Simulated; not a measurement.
Method: DFT, PBEsol, all-electron PAW with datasets made for the crystal, scalar-relativistic.

Each compound is held at the geometry listed; prototypes and MP cells needn't be known phases (conventional cell, sites, settings):

BaTiO3: P4/mmm, a = 4.00 Å, b = 4.00 Å, c = 4.02 Å, α = 90.00°, β = 90.00°, γ = 90.00°; Ba 1a (0.000 0.000 0.000), Ti 1d (0.500 0.500 0.500), O 1c (0.500 0.500 0.000), O 2e (0.500 0.000 0.500); COD 2100860, reported; 7×7×7 k mesh, smearing 0.03 eV, no spin
YCuO2: R-3m, a = 3.53 Å, b = 3.53 Å, c = 17.02 Å, α = 90.00°, β = 90.00°, γ = 120.00°; Y 3b (0.667 0.333 0.833), Cu 3a (0.000 0.000 0.000), O 6c (0.333 0.667 0.773); MP-relaxed cell mp-6972; 10×10×10 k mesh, smearing 0.03 eV, no spin
NaAlO2: R-3m, a = 2.90 Å, b = 2.90 Å, c = 16.09 Å, α = 90.00°, β = 90.00°, γ = 120.00°; Na 3a (0.000 0.000 0.000), Al 3b (0.667 0.333 0.833), O 6c (0.000 0.000 0.770); MP-relaxed cell mp-7748; 12×12×12 k mesh, smearing 0.01 eV, no spin

Small gradients in metals are mesh-sensitive.

Spin–orbit coupling is left out, though it moves levels of the heavy atoms by tenths of an eV or more.

Task: Order by Vzz at O, lowest value first.
A. BaTiO3 (P4/mmm, site e)
B. NaAlO2 (R-3m)
C. YCuO2 (R-3m)
D. BaTiO3 (P4/mmm, site c)

Result: B (-1.48×10²¹ V/m²), A (2.24×10²¹ V/m²), D (2.44×10²¹ V/m²), C (4.75×10²¹ V/m²).

Time and hardware: 3 timed runs behind this (inputs of 4 to 5 atoms) took 15 to 92 s of wall time each, on 1 to 2 threads of Intel Xeon 6975P-C (Granite Rapids), where recorded. Some hosts were shared with other jobs. The program was a development build.
